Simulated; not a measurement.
Theory: DFT PBE, scalar-relativistic, plane waves, PAW. All cells share a 420 eV cutoff and Γ-centred k meshes spaced about 0.3 Å⁻¹ or finer (0.25 for metals, 2π included). No spin polarisation in the final relaxations.

All energies are static (0 K, no zero-point motion). All come from trial cells, and lower structures may exist.

Question: These unrelaxed guesses for GePt are each relaxed within their symmetry. Order them by the energy at which they end, lowest first.
A.

```
Ge Pt
1.0
     0.00000    2.66266    2.66266
     2.66266    0.00000    2.66266
     2.66266    2.66266    0.00000
Ge Pt
1 1
Cartesian
  0.0000 0.0000 0.0000
  2.6627 2.6627 2.6627
```

B.

```
Ge Pt
1.0
     5.13200    0.00000    0.00000
     0.00000    5.13200    0.00000
     0.00000    0.00000    5.13200
Ge Pt
4 4
Cartesian
  4.3263 4.3263 4.3263
  3.3717 0.8057 1.7603
  0.8057 1.7603 3.3717
  1.7603 3.3717 0.8057
  0.6980 0.6980 0.6980
  1.8680 4.4340 3.2640
  4.4340 3.2640 1.8680
  3.2640 1.8680 4.4340
```

C.

```
Ge Pt
1.0
     5.81000    0.00000    0.00000
     0.00000    3.76000    0.00000
     0.00000    0.00000    6.19000
Ge Pt
4 4
Direct
  0.19500 0.25000 0.59000
  0.30500 0.75000 0.09000
  0.80500 0.75000 0.41000
  0.69500 0.25000 0.91000
  0.49950 0.25000 0.30900
  0.00050 0.75000 0.80900
  0.50050 0.75000 0.69100
  0.99950 0.25000 0.19100
```

Answer: C (ends in Pnma, MnP type, 0 meV/atom), B (ends in P2_13, 167 meV/atom), A (ends in Fm-3m, rock salt type, 265 meV/atom).

Spin–orbit coupling, which can matter for Pt, is left out. With atoms moved at random, Pnma came back. Without a clear test, and held by symmetry: P2_13 and Fm-3m. The Pnma cell has the structure into which a cell as deposited in COD relaxes. Some candidate types were left out of the draw beforehand, so a known form may be missing.

Timing: 7 of the runs behind this (PBE cell relaxation; inputs of 2 to 8 atoms) took 1.7 to 74 s of wall time each (median 8.9 s), on one thread of AMD EPYC 9R45 (Zen 5). Launch command: `dft run input.yaml --threads 1 --pin off --max-ram 2560MiB --backend cpu --events-out ev --progress --plain --runs-dir out`. The hosts were shared with other jobs. The program was a development build.
